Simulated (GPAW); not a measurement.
Set up this calculation in GPAW 26.7.0, as an ASE script.

```
Task                : single point
Functional          : PBE
Potentials or basis : GPAW PAW data sets (gpaw-data 1.2.1)
Cutoff              : 600 eV
Basis               : pw
k mesh              : 9 × 9 × 4
Occupations         : gaussian, width 0.016 eV
Spin                : no spin polarisation
Maxiter             : 150
```

The structure of TaSe2 lies in TaSe2.xyz:

```xyz
3
Lattice="3.5098476785 0.0000000000 0.0000000000 -1.7549238393 3.0396172530 0.0000000000 0.0000000000 0.0000000000 6.5995988500" Properties=species:S:1:pos:R:3 pbc="T T T"
Ta     0.0000000000      0.0000000000      0.0000000000
Se    -0.0000000002      2.0264115021      1.6275090555
Se     1.7549238394      1.0132057509      4.9720897945
```

The cell is a database's computed one.

One way to write it, as run:

run.py

```python
from ase.dft.bandgap import bandgap
from ase.io import read, write
from ase.units import Bohr, GPa
from gpaw import GPAW, PW
from gpaw.elf import elf_from_dft_calculation

atoms = read('TaSe2.xyz')

calc = GPAW(mode=PW(600),
            xc='PBE',
            kpts={'size': (9, 9, 4), 'gamma': True},
            occupations={'name': 'methfessel-paxton', 'order': 0, 'width': 0.016},
            nbands=25,
            convergence={'density': 1e-05, 'energy': 1e-05},
            maxiter=150,
            txt='gpaw.txt')
atoms.calc = calc
energy = atoms.get_potential_energy()
forces = atoms.get_forces()
stress = atoms.get_stress()
calc.write('gs.gpw')
write('result.traj', atoms)
print(f'Energy: {energy:.6f} eV')
print('Forces (eV/A):')
print(forces.round(4))
print('Stress (GPa):', (stress / GPa).round(3))
print('Fermi level:', round(calc.get_fermi_level(), 4), 'eV')
print(f'Gap: {bandgap(calc)[0]:.4f} eV, direct: {bandgap(calc, direct=True)[0]:.4f} eV')

# fields on the real-space grid
write('density.cube', atoms, data=calc.get_pseudo_density() * Bohr**3)
write('potential.cube', atoms, data=calc.get_electrostatic_potential())
write('elf.cube', atoms, data=elf_from_dft_calculation(calc).data)
```

Potentials or basis: GPAW PAW data sets (gpaw-data 1.2.1), pw.

Command:

```bash
$ OMP_NUM_THREADS=1 python run.py
```

Results of the run:

The pressure is 1.4 GPa and the largest force is 0.337 eV/Å. The band gap on the k mesh is none (metal or under the smearing width).

Caveat: this functional lacks dispersion, which binds the layers, so the pressure and a relaxed spacing across them are unreliable.

Wall time 30 s on 1 thread of Arm Neoverse V2, with other jobs on the host, peak memory 0.21 GiB.
